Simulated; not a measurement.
A plane-wave DFT run (scalar-relativistic PAW potentials unless the input names others): input and command.

```yaml
crystal:
  lattice:
    - [5.5707331192, 0.0, -0.0031376858]
    - [0.0, 5.676483742, 0.0]
    - [-5.5704849454, 0.0, 7.9163447309]
  atoms:
    - { symbol: Sr, position: [0.2608896421, 0.0444890828, 0.7511609758] }
    - { symbol: Sr, position: [0.7391103579, 0.5444890828, 0.7488390242] }
    - { symbol: Sr, position: [0.7391103579, 0.9555109172, 0.2488390242] }
    - { symbol: Sr, position: [0.2608896421, 0.4555109172, 0.2511609758] }
    - { symbol: Ca, position: [0.5, 0.5, 0.0] }
    - { symbol: Ca, position: [0.5, 0.0, 0.5] }
    - { symbol: W, position: [0.0, 0.5, 0.5] }
    - { symbol: W, position: [0.0, 0.0, 0.0] }
    - { symbol: O, position: [0.857796657, 0.5267940133, 0.2698251914] }
    - { symbol: O, position: [0.142203343, 0.0267940133, 0.2301748086] }
    - { symbol: O, position: [0.142203343, 0.4732059867, 0.7301748086] }
    - { symbol: O, position: [0.857796657, 0.9732059867, 0.7698251914] }
    - { symbol: O, position: [0.3176153208, 0.3123025003, 0.5430396645] }
    - { symbol: O, position: [0.6823846792, 0.8123025003, 0.9569603355] }
    - { symbol: O, position: [0.6823846792, 0.6876974997, 0.4569603355] }
    - { symbol: O, position: [0.3176153208, 0.1876974997, 0.0430396645] }
    - { symbol: O, position: [0.231780407, 0.7744024545, 0.5489465065] }
    - { symbol: O, position: [0.768219593, 0.2744024545, 0.9510534935] }
    - { symbol: O, position: [0.768219593, 0.2255975455, 0.4510534935] }
    - { symbol: O, position: [0.231780407, 0.7255975455, 0.0489465065] }
kpoints:
  mp_grid: { grid: [6, 4, 4] }
hamiltonian:
  xc: pbe
  hubbard: { sites: [{ species: W, l: d, u_eff: 6.2 }] }
  pseudopotentials: { kind: nc, accuracy: standard }
scf:
  occupations: { method: gaussian, width: 0.02 }
output:
  forces: true
  eigenvalues: true
  stress: true
relax:
  adjacent_minimum: "off"
  f_tol: 0.01
  max_steps: 30
  cell: { stress_tol: 0.1, fix: [volume] }
```

```bash
dft run input.yaml --threads 4 --pin off --max-ram 10240MiB --backend cpu --events-out ev --progress --plain --runs-dir out
```

Abridged log:
```
Basis set: ecut = 1142.878222 eV, 21931 PW (Γ), exchange–correlation on 128×128×216 points (8 copies of the dense FFT grid, shifted against one another)
Bands: 100, of which v1, the nominal top of the filled ones, is band 80 counted from 1 (79 counted from 0)
Symmetry: 4 space group operations
k-points: 42 of 96
SCF iter   1: F=—  HF=-15395.156755 eV  |F-HF|=—  |Δ(HF+E_count)|=         —  Δρ=1.03e-1  dr2=6.48e1  ethr=3.10e-3  ⟨swp⟩=15.6  Hψ=30620  notcnv=0  defer=128
SCF iter   2: F=—  HF=-15377.638623 eV  |F-HF|=—  |Δ(HF+E_count)|=    1.75e1  Δρ=4.43e-2  dr2=9.65e0  ethr=3.10e-3  ⟨swp⟩=5.5  Hψ=10750  notcnv=0  defer=583
SCF iter   3: F=—  HF=-15375.304531 eV  |F-HF|=—  |Δ(HF+E_count)|=    2.33e0  Δρ=1.58e-2  dr2=7.40e-1  ethr=3.10e-3  ⟨swp⟩=5.0  Hψ=11551  notcnv=0  defer=586
SCF iter   4: F=—  HF=-15375.329755 eV  |F-HF|=—  |Δ(HF+E_count)|=   2.52e-2  Δρ=6.91e-3  dr2=1.40e-1  ethr=4.63e-4  ⟨swp⟩=3.8  Hψ=9181  notcnv=0  defer=589
SCF iter   5: F=—  HF=-15375.323121 eV  |F-HF|=—  |Δ(HF+E_count)|=   6.63e-3  Δρ=3.08e-3  dr2=2.75e-2  ethr=8.74e-5  ⟨swp⟩=3.0  Hψ=6231  notcnv=0  defer=589
SCF iter   6: F=—  HF=-15375.321940 eV  |F-HF|=—  |Δ(HF+E_count)|=   1.18e-3  Δρ=1.32e-3  dr2=3.64e-3  ethr=1.72e-5  ⟨swp⟩=3.1  Hψ=7410  notcnv=0  defer=589
SCF iter   7: F=—  HF=-15375.322553 eV  |F-HF|=—  |Δ(HF+E_count)|=   6.13e-4  Δρ=4.13e-4  dr2=6.72e-4  ethr=2.28e-6  ⟨swp⟩=2.0  Hψ=6441  notcnv=0  defer=589
SCF iter   8: F=—  HF=-15375.322623 eV  |F-HF|=—  |Δ(HF+E_count)|=   6.94e-5  Δρ=3.11e-4  dr2=3.20e-4  ethr=4.20e-7  ⟨swp⟩=3.0  Hψ=7152  notcnv=0  defer=589
   ...
SCF iter   3: F=—  HF=-15375.348424 eV  |F-HF|=—  |Δ(HF+E_count)|=   1.63e-5  Δρ=5.09e-5  dr2=5.77e-6  ethr=1.26e-7  ⟨swp⟩=2.0  Hψ=6249  notcnv=0
SCF iter   4: F=—  HF=-15375.348989 eV  |F-HF|=—  |Δ(HF+E_count)|=   5.64e-4  Δρ=2.89e-5  dr2=1.64e-6  ethr=3.61e-9  ⟨swp⟩=2.0  Hψ=6867  notcnv=0
SCF iter   5: F=—  HF=-15375.348989 eV  |F-HF|=—  |Δ(HF+E_count)|=   4.46e-9  Δρ=8.99e-6  dr2=1.32e-7  ethr=1.02e-9  ⟨swp⟩=2.0  Hψ=6663  notcnv=0
SCF iter   6: F=-15375.348989 eV  HF=-15375.348989 eV  |F-HF|=6.63e-9  |Δ(HF+E_count)|=   9.67e-8  Δρ=2.91e-6  dr2=1.90e-8  ethr=2.61e-11  ⟨swp⟩=12.1  Hψ=25080  notcnv=0
SCF 4 converged in 6 iterations: F = -15375.348989 eV  dr2 = 1.90e-8
relax step   4: F+E_penalty+E_count = -15375.34898864 eV  Δ(F+E_penalty+E_count) = -3.651e-4 eV  max|allowed force component| = 3.889e-3 eV/Å  Δτ_max = 0.0078 Å  P = +19.254 GPa  Ω = 250.233 Å³  energy of the carried Pulay correction = -1.507e-17 eV  fix = [volume]  reactions: volume +19.254 GPa (6 SCF iters, dr2 threshold 4.18e-8 eV, accepted)
Initial wavefunctions: pseudopotential atomic-orbital guess (no wavefunctions were taken with the density)
SCF iter   1: F=—  HF=-15375.348409 eV  |F-HF|=—  |Δ(HF+E_count)|=         —  Δρ=5.51e-6  dr2=2.87e-8  ethr=1.99e-6  ⟨swp⟩=5.1  Hψ=38740  notcnv=0
SCF iter   2: F=—  HF=-15375.348990 eV  |F-HF|=—  |Δ(HF+E_count)|=   5.82e-4  Δρ=2.60e-6  dr2=5.05e-9  ethr=1.79e-11  ⟨swp⟩=5.1  Hψ=15502  notcnv=0
SCF iter   3: F=—  HF=-15375.348990 eV  |F-HF|=—  |Δ(HF+E_count)|=   3.15e-9  Δρ=1.59e-6  dr2=2.01e-9  ethr=3.15e-12  ⟨swp⟩=2.7  Hψ=7476  notcnv=0
SCF iter   4: F=-15375.348990 eV  HF=-15375.348990 eV  |F-HF|=2.73e-11  |Δ(HF+E_count)|=   2.99e-9  Δρ=9.26e-7  dr2=3.95e-10  ethr=1.00e-12  ⟨swp⟩=6.0  Hψ=22611  notcnv=0
SCF 5 converged in 4 iterations: F = -15375.348990 eV  dr2 = 3.95e-10
   ...
  atom   5  Ca     0.00000000     0.00000000     0.00000000
  atom   6  Ca     0.00000000     0.00000000     0.00000000
  atom   7  W      0.00000000     0.00000000     0.00000000
  atom   8  W      0.00000000     0.00000000     0.00000000
  atom   9  O      0.00388156    -0.00103386    -0.00127338
  atom  10  O     -0.00388156    -0.00103386     0.00127338
  atom  11  O     -0.00388156     0.00103386     0.00127338
  atom  12  O      0.00388156     0.00103386    -0.00127338
  atom  13  O     -0.00337613    -0.00191360     0.00020719
  atom  14  O      0.00337613    -0.00191360    -0.00020719
  atom  15  O      0.00337613     0.00191360    -0.00020719
  atom  16  O     -0.00337613     0.00191360     0.00020719
  atom  17  O     -0.00068361     0.00098761     0.00331649
  atom  18  O      0.00068361     0.00098761    -0.00331649
  atom  19  O      0.00068361    -0.00098761    -0.00331649
  atom  20  O     -0.00068361    -0.00098761     0.00331649
--- Stress (GPa, compression-positive) ---
       19.212399       0.000000       0.007956
        0.000000      19.254405       0.000000
        0.007956       0.000000      19.291990
  P = ⅓ Tr σ = 19.2529 GPa (192.529 kbar)
Occupation matrices written to <dir>
--- Relaxed structure (4 steps of the walk, 4 accepted, 1 SCFs on fresh bases) ---
  F+E_penalty+E_count = -15375.34899049 eV   max|allowed force component| = 3.882e-3 eV/Å   (the final SCF, on the basis selected at the relaxed cell)
  cell:  # Å, volume = 250.2328 Å³
    - [5.57491312, 0.0, -4.80761300e-5]
    - [0.0, 5.67007082, 0.0]
    - [-5.57027428, 0.0, 7.91626521]
  atoms:
    - { symbol: Sr, position: [0.26063001, 0.04504983, 0.75111584] }
    - { symbol: Sr, position: [0.73936998, 0.54504983, 0.74888415] }
    - { symbol: Sr, position: [0.73936998, 0.95495016, 0.24888415] }
    - { symbol: Sr, position: [0.26063001, 0.45495016, 0.25111584] }
    - { symbol: Ca, position: [0.5, 0.5, 0.0] }
    - { symbol: Ca, position: [0.50000000, 0.0, 0.50000000] }
    - { symbol: W, position: [0.0, 0.5, 0.5] }
    - { symbol: W, position: [0.0, 0.0, 0.0] }
    - { symbol: O, position: [0.85663632, 0.52499083, 0.26857453] }
    - { symbol: O, position: [0.14336367, 0.02499083, 0.23142546] }
    - { symbol: O, position: [0.14336367, 0.47500916, 0.73142546] }
    - { symbol: O, position: [0.85663632, 0.97500916, 0.76857453] }
    - { symbol: O, position: [0.32045822, 0.31277281, 0.54351650] }
    - { symbol: O, position: [0.67954177, 0.81277281, 0.95648349] }
    - { symbol: O, position: [0.67954177, 0.68722718, 0.45648349] }
    - { symbol: O, position: [0.32045822, 0.18722718, 0.04351650] }
    - { symbol: O, position: [0.23004922, 0.77731829, 0.54783391] }
    - { symbol: O, position: [0.76995077, 0.27731829, 0.95216608] }
    - { symbol: O, position: [0.76995077, 0.22268170, 0.45216608] }
    - { symbol: O, position: [0.23004922, 0.72268170, 0.04783391] }
```

Apart from outputs and empty bands, the input differs from a reference run on usual settings in hamiltonian.pseudopotentials: not typed → {"kind": "nc", "accuracy": "standard"}; basis.ecutwfc: 420 → not typed. The reference, at the same start, ended its own course with pressure 19.70 GPa, largest force 0.005 eV/Å, gap on the mesh 3.54 eV. This run converged in 31 SCF iterations over all its steps (reference: 32) with a total energy on another zero, pressure 19.25 GPa, largest force 0.004 eV/Å, gap on the mesh 3.57 eV.

Time: 3.5 min on 4 threads of Intel(R) Xeon(R) 6975P-C (Granite Rapids) (shared host), peak memory 6.2 GiB.